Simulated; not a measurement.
# SrN2: a trial structure relaxed, part 2 of 2

Where does SrN2 go from the start given, structure listed in a database for this formula (I4/mmm, No. 139)?

DFT PBE, scalar-relativistic, plane waves, PAW. Earlier steps stand in the parts before.

### Step 4. Results

The summary covers parts 1 to 2. Changes of volume or cell count from the first structure of part 1.

Formation energies count from the elements, computed with the same settings in runs not shown here.

| quantity | value |
| --- | --- |
| cell (conventional) | a = 3.845 Å, b = 3.845 Å, c = 6.288 Å, α = 90.00°, β = 90.00°, γ = 90.00° |
| space group | I4/mmm (No. 139) |
| volume | 15.49 Å³/atom |
| gap on the mesh | none (metal) |
| formation energy from the elements | -0.475 eV/atom |

In words: The space group stayed I4/mmm, and from the first guess the volume went from 15.23 to 15.49 Å³/atom. With -0.47 eV/atom it lies under the elements, which doesn't yet make it stable against other compounds of them. 

Wall time of the runs with 3 atoms in the input: PBE single point, 1 s; PBE cell relaxation, 87 s. They ran on one thread of AMD EPYC 7R13 (Zen 3). The times give a sense of scale, and aren't a controlled comparison. The hosts were shared with other jobs. The program was a development build.
